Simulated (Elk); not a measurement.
A series in volume per atom on Pb

All results are calculated (Elk 11.2.3 patched). All-electron APW+lo DFT of a crystal at fixed atoms; charges and moments inside the muffin-tin spheres and between them, moments signed along the start.

Cell of the first row (space group P6_3/mmc, No. 194):
```
CELL_PARAMETERS angstrom
3.40900 0.00000 0.00000
-1.70450 2.95220 0.00000
0.00000 0.00000 5.47590
ATOMIC_POSITIONS crystal
Pb 0.33333 0.66667 0.25000
Pb 0.66667 0.33333 0.75000
```

Settings of every row: method all-electron APW+lo; functional PBE; relativity scalar; k mesh 10x10x5; filling fermi-dirac; smearing width 0.0544 eV; radius times cutoff 8; density cutoff 16 1/bohr; wave l max 10; potential l max 7; inner l max 3; radial mesh scale 2; empty states per atom 8; radial step 4; loop limit 120; point nuclei yes; added local orbitals none.

Atom:
| element | start moment (sign of the seed field) | sphere radius (Å) |
| --- | --- | --- |
| Pb | 0 | 1.4817 |
| Pb | 0 | 1.4817 |

Limits: no spin-orbit coupling on heavy atoms.

| row | volume per atom (Å³) | interstitial charge (electrons) |
| --- | --- | --- |
| 1 | 27.555 | 3.1802 |
| 2 | 27.848 | 3.2003 |
| 3 | 28.141 | 3.2196 |
| 4 | 28.727 | 3.2565 |
| 5 | 29.021 | 3.2741 |
| 6 | 29.314 | 3.2912 |
| 7 | 29.607 | 3.3077 |
| 8 | 29.9 | ? |
| 9 | 30.486 | 3.3543 |
| 10 | 30.779 | 3.3689 |
| 11 | 31.073 | 3.3831 |

Question: what interstitial charge should row 8 give?

Worked fit of interstitial charge. Take t = volume per atom − 29, in Å³. The shown rows have t = -1.445, -1.152, -0.859, -0.273, 0.021, 0.314, 0.607, 1.486, 1.779, 2.073. Least squares give interstitial charge = 3.27284 + 0.059504 × t − 0.003085 × t² electrons; a straight line predicts inner rows, each left out in turn, worse (root mean square 0.0034 against 0.00014 electrons). The rows lie off it by -0.0002, 0.0001, 0.0002, 0.0001, 0.0000, 0.0000, -0.0001, -0.0002, 0.0000, 0.0002. The withheld row has t = 0.9, so the fit gives 3.27284 + 0.059504 × (0.9) − 0.003085 × (0.9)² = 3.3239 electrons.

The calculation gave 3.3237 electrons. The fit lies 0.0002 electrons (0.099 % of the column's range) above it; its largest miss of a shown row is 0.0002 electrons.

Run times: 11 timed runs behind this (inputs of 2 atoms) needed 22 to 45 s of wall time each (median 43 s), on one thread of Arm Neoverse N1 or Intel Xeon 6975P-C (Granite Rapids), where recorded. Launch command of the longest: `OMP_NUM_THREADS=1 elk`. Some hosts were shared with other jobs, which can slow a run.
